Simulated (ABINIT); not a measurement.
Crystal: P.

```xyz
4
Lattice="1.6477 -5.4650 0.0000 1.6477 5.4650 0.0000 0.0000 0.0000 4.5436" Properties=species:S:1:pos:R:3 pbc="T T T"
P     1.6477   -4.4173    2.6754
P     1.6477    4.4173    1.8683
P     1.6477   -1.0477    0.4035
P     1.6477    1.0477    4.1401
```

| Property | Result |
| --- | --- |
| Program | ABINIT 10.8.3 (patched build) |
| Task | relaxation of cell and atoms |
| Functional | LDA |
| Potentials or basis | PseudoDojo NC SR LDA v0.4.1 standard |
| Cutoff | 490 eV |
| k mesh | 6 × 6 × 4 |
| Occupations | fermi-dirac, width 0.05 eV |
| Spin | no spin polarisation |

At the start: pressure -2.2 GPa; volume 20.46 Å³/atom.

Task: Where does the relaxation end?

Result: Over 24 steps the energy falls by 39.4 meV/atom and the volume is 17.04 Å³/atom (-16.7 %); space group Cmce (No. 64, to 0.05 Å).

The path:
| step | energy change (eV) | largest force (eV/Å) | pressure (GPa) | volume (Å³) |
| --- | --- | --- | --- | --- |
| 1 | 0.0000 | 0.1861 | -2.22 | 81.83 |
| 2 | -0.0090 | 0.1944 | -1.91 | 81.28 |
| 3 | -0.0252 | 0.4151 | -1.29 | 73.66 |
| 4 | -0.0733 | 0.2935 | 0.73 | 73.66 |
| 5 | -0.0858 | 0.0900 | -0.05 | 74.32 |
| 6 | -0.1010 | 0.0527 | -0.34 | 74.08 |
| 7 | -0.1366 | 0.2138 | -0.47 | 71.25 |
| 8 | -0.1492 | 0.0935 | -0.58 | 69.14 |
| 9 | -0.1514 | 0.1153 | 0.65 | 68.45 |
| 10 | -0.1530 | 0.0451 | 0.30 | 68.65 |
| 11 | -0.1547 | 0.0138 | 0.22 | 68.43 |
| 12 | -0.1558 | 0.0295 | 0.22 | 68.27 |
| 13 | -0.1561 | 0.1150 | -0.35 | 68.08 |
| 14 | -0.1576 | 0.0120 | 0.00 | 68.04 |
| 15 | -0.1576 | 0.0065 | 0.01 | 68.09 |
| 16 | -0.1576 | 0.0188 | 0.11 | 68.10 |
| 17 | -0.1576 | 0.0040 | 0.01 | 68.09 |
| 18 | -0.1576 | 0.0030 | 0.02 | 68.10 |
| 19 | -0.1576 | 0.0018 | 0.03 | 68.12 |
| 20 | -0.1576 | 0.0020 | 0.02 | 68.14 |
| 21 | -0.1576 | 0.0060 | -0.02 | 68.19 |
| 22 | -0.1576 | 0.0014 | 0.01 | 68.16 |
| 23 | -0.1576 | 0.0011 | 0.01 | 68.17 |
| 24 | -0.1576 | 0.0001 | 0.00 | 68.18 |

Final structure:
```
P
1.0
     1.67353   -5.03588    0.00000
     1.67353    5.03588    0.00000
     0.00000    0.00000    4.04476
P
4
Direct
  0.89254 0.10746 0.56811
  0.10746 0.89254 0.43189
  0.60746 0.39254 0.06811
  0.39254 0.60746 0.93189
```

Caveat: the volume moved by over 15 %.

Run time: the LDA cell relaxation behind this (4 atoms in its input) took 16 min (wall time) on one thread of Arm Neoverse V1. Command: `abinit run.abi > log 2>&1`. The host was shared, so the time is rough.
